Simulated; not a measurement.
All numbers below come from DFT PBEsol, scalar-relativistic, plane waves, PAW.

Structure of SbAs:

```
CELL_PARAMETERS angstrom
2.03768 1.17645 3.32722
-2.03768 1.17645 3.32722
0.00000 -2.35291 3.32722
ATOMIC_POSITIONS crystal
Sb 0.50000 0.50000 0.50000
As 0.00000 0.00000 0.00000
```

Settings: cutoff 420 eV, Γ-centred mesh 12×12×12 on the computed 2-atom cell, Gaussian smearing of 0.10 eV; no spin polarisation.

Levels along Γ–X–U | K–Γ–L–W–X, in eV from the Fermi level, sorted by energy at each point. Points in fractions of the primitive reciprocal vectors: Γ (0.000 0.000 0.000), X (0.500 0.500 0.000), U (0.625 0.375 0.000), K (0.375 0.000 -0.375), L (0.500 0.000 0.000), W (0.500 0.250 -0.250).
```tsv
point	k (1/Å, with 2π)	band 13	band 14	band 15	band 16	band 17	band 18	band 19
Γ	0.000	-1.85	-1.85	-1.85	3.79	3.79	3.79	5.30
-	0.156	-2.01	-2.01	-1.25	2.69	3.84	3.84	4.87
-	0.311	-2.41	-2.41	0.01	0.80	4.03	4.03	4.13
-	0.467	-2.90	-2.90	-1.31	1.77	3.43	4.37	4.37
-	0.623	-3.36	-3.36	-3.14	2.87	3.57	4.83	4.83
-	0.779	-4.73	-3.73	-3.73	2.46	5.32	5.32	5.42
-	0.934	-5.94	-3.96	-3.96	2.21	5.73	5.73	7.03
X	1.090	-6.44	-4.04	-4.04	2.13	5.89	5.89	7.75
-	1.145	-6.43	-4.02	-4.01	2.17	5.81	5.84	7.73
-	1.200	-6.40	-3.99	-3.92	2.31	5.59	5.71	7.67
-	1.255	-6.35	-3.92	-3.78	2.53	5.26	5.50	7.56
-	1.310	-6.28	-3.83	-3.61	2.84	4.87	5.24	7.42
-	1.365	-6.18	-3.72	-3.41	3.21	4.45	4.95	7.24
-	1.421	-6.07	-3.58	-3.20	3.60	4.00	4.67	7.04
U	1.476	-5.94	-3.42	-2.98	3.56	3.85	4.60	6.81
K	1.476	-5.94	-3.42	-2.98	3.56	3.85	4.60	6.81
-	1.641	-5.45	-2.79	-2.23	2.26	3.02	6.07	6.23
-	1.806	-4.80	-1.96	-1.37	1.11	2.00	5.32	6.94
-	1.971	-4.05	-1.03	-0.37	0.24	1.05	4.69	6.07
-	2.136	-3.27	-0.92	0.16	0.55	0.78	4.23	5.42
-	2.302	-2.55	-1.41	-0.67	1.80	2.01	3.97	5.08
-	2.467	-2.04	-1.74	-1.45	3.10	3.19	3.83	5.12
Γ	2.632	-1.85	-1.85	-1.85	3.79	3.79	3.79	5.30
-	2.767	-1.84	-1.84	-1.63	3.46	3.46	3.54	5.22
-	2.902	-1.81	-1.81	-1.21	2.75	2.75	2.97	5.21
-	3.037	-1.74	-1.74	-0.84	1.95	1.95	2.33	5.50
-	3.171	-1.62	-1.62	-0.59	1.18	1.18	1.73	6.13
-	3.306	-1.44	-1.44	-0.41	0.51	0.51	1.22	7.06
-	3.441	-1.20	-1.20	-0.27	-0.03	-0.03	0.86	8.19
L	3.576	-1.05	-1.05	-0.28	-0.28	-0.21	0.71	9.12
-	3.686	-1.81	-1.54	-0.41	-0.23	0.60	1.41	8.69
-	3.796	-2.78	-2.47	-0.40	-0.14	1.79	2.57	7.93
-	3.907	-3.66	-3.39	-0.31	-0.02	3.03	3.78	7.20
-	4.017	-4.41	-4.21	-0.21	0.14	4.22	4.89	6.60
-	4.127	-4.99	-4.88	-0.10	0.29	5.17	5.58	6.41
-	4.237	-5.36	-5.33	-0.02	0.41	5.47	5.53	6.78
W	4.347	-5.49	-5.49	0.01	0.46	5.45	5.45	7.02
-	4.425	-5.73	-5.24	-0.69	1.20	4.74	6.13	6.70
-	4.503	-5.94	-4.96	-1.52	2.15	4.05	6.45	6.68
-	4.581	-6.12	-4.69	-2.28	3.13	3.43	6.25	7.08
-	4.659	-6.26	-4.44	-2.96	2.90	4.08	6.09	7.37
-	4.736	-6.36	-4.23	-3.52	2.48	4.95	5.98	7.58
-	4.814	-6.42	-4.09	-3.90	2.22	5.62	5.91	7.71
X	4.892	-6.44	-4.04	-4.04	2.13	5.89	5.89	7.75
```

Spin-orbit coupling is left out, which matters for the bands of heavy elements.

A run of the PBEsol single point behind this (2 atoms in its input) took 40 s of wall time on one thread of Arm Neoverse V1, with a peak memory of 0.58 GiB. Command: `dft run input.yaml --threads 1 --pin off --max-ram 2560MiB --backend cpu --events-out ev --progress --plain --runs-dir out`. The host was shared, and the program was a development build.
